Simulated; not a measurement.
# Li interstitial in Gd2InNi2

All numbers are calculated (PBE, collinear spin, no spin-orbit coupling; PAW set soft_2, 420 eV, k-mesh 3×3×3), not measured.

The relaxed host crystal (no gap at this level of theory):

```yaml
crystal:
  lattice:
    - [1.95873, -7.16718, 0.00000]
    - [1.95873, 7.16718, 0.00000]
    - [0.00000, 0.00000, 3.76359]
  atoms:
    - { symbol: Gd, position: [0.36256, 0.63744, 0.50000] }
    - { symbol: Gd, position: [0.63744, 0.36256, 0.50000] }
    - { symbol: In, position: [0.00000, 0.00000, 0.00000] }
    - { symbol: Ni, position: [0.19925, 0.80075, 0.00000] }
    - { symbol: Ni, position: [0.80075, 0.19925, 0.00000] }
```

Supercell of 20 atoms, rows of the matrix [[-2,-2,0],[1,0,1],[0,1,1]] times the cell vectors; Li interstitial at (0.438, 0.562, 0.000) in fractions of the cell above. Atoms are relaxed at the host's cell, from a start shaken by 0.05 Å near the defect.

Distances from the added Li (Å), by shell of the perfect crystal:

```csv
shell,perfect crystal,"relaxed, charge 0"
2 In,2.15,2.42
2 Gd,2.17,2.61
2 Ni,2.77,2.87
```

```json
{"charge": "0", "moment of the cell (μB)": "57.27", "moment on Li (μB)": "0.03", "gap of the cell on the mesh (eV)": "0.00"}
```

Formation energy of the neutral defect: 1.67 eV, taking atoms from and to the elements' standard states (no corrections for gases), so it belongs to those chemical potentials alone.

Relaxed cell at charge 0:

```
Gd2InNi2 Li_i charge 0
1.0
    -7.8349    0.0000    0.0000
     1.9587   -7.1672    3.7636
     1.9587    7.1672    3.7636
Gd In Ni Li
8 4 8 1
Direct
  0.3758 0.1070 0.3922
  0.6122 0.5753 0.8704
  0.8882 0.1292 0.4236
  0.1247 0.6076 0.8925
  0.3811 0.4051 0.1193
  0.6242 0.8846 0.6094
  0.8765 0.3901 0.1152
  0.1193 0.8804 0.5948
  0.4504 0.0034 0.9948
  0.7501 0.4988 0.5009
  0.0504 0.0056 0.9969
  0.2506 0.4996 0.5005
  0.2502 0.7028 0.2970
  0.4971 0.1893 0.8029
  0.7503 0.6985 0.3011
  0.0035 0.1968 0.8103
  0.2501 0.2994 0.7001
  0.5143 0.8124 0.1923
  0.7504 0.2967 0.7028
  0.9862 0.8073 0.1872
  0.7497 0.9612 0.0366
```

Caveats: Gd without a U keeps its half-filled shell, but its 4f levels lie too near the Fermi level; open f or d shells may hold a state above the lowest; small supercell, so energies and levels can be off by tenths of an eV; one random start near the defect, so other minima are possible.

Wall time of the runs, where recorded: PBE single point (20 atoms), 67 s; PBE cell relaxation (5 atoms), 1.8 min; PBE relaxation (21 atoms), 17 min. They ran on 8 threads of Arm Neoverse V2. Launch command: `dft run input.yaml --threads 8 --pin off --max-ram 14336MiB --backend cpu --events-out ev --progress --plain --runs-dir out`. Each time covers all that its run computed. The machines were shared, and the program was a development build.
